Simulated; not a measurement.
# Te2Pd: structure and electronic properties, part 2 of 2

The task, for Te2Pd: relax cell and atoms.

DFT PBE+D3(BJ), scalar-relativistic, plane waves, PAW. The steps go on from the part before.

## Step 4: Results

What follows sums up all 2 parts. Changes of volume or cell count from the first structure of part 1.

| quantity | value |
| --- | --- |
| relaxed cell | a = 4.049 Å, b = 4.049 Å, c = 5.045 Å, α = 90.00°, β = 90.00°, γ = 120.00° |
| space group (0.01 Å) | P-3m1 (No. 164) |
| volume | 23.87 Å³/atom |

In words: Relaxation left the volume within 0.5 % of the start. The shape changed too: the edges of the input's cell moved by +0.6, +0.6, -1.3 %. Against the measured lattice constant a of Te2Pd, 4.0368 Å (300 K; powder; “Electronic transport properties of intermediately coupled superconductors: PdTe2 and Cu0.04PdTe2”, 2017, arxiv:1704.07194), the calculated 4.049 Å is off by +0.3 %. 2 values of this kind are on record in papers (4.0368 to 4.037 Å); this one was drawn at random among those near their median. Measured lattice constant c of Te2Pd: 5.1319 Å (300 K; powder; “Electronic transport properties of intermediately coupled superconductors: PdTe2 and Cu0.04PdTe2”, 2017, arxiv:1704.07194). This calculation gives 5.045 Å (-1.7 %). That is the cell relaxed with PBE+D3(BJ), without thermal expansion or zero-point motion. Spin-orbit coupling is left out for Te.

Wall-clock times with 3 atoms in the input: PBE+D3(BJ) single point, 1.8 s; PBE+D3(BJ) cell relaxation, 54 s. They ran on one thread of Intel Xeon Platinum 8488C (Sapphire Rapids). Launch command: `dft run input.yaml --threads 1 --pin off --max-ram 2560MiB --backend cpu --events-out ev --progress --plain --runs-dir out`. This isn't a like-for-like benchmark. The hosts were shared with other jobs. The program was a development build.
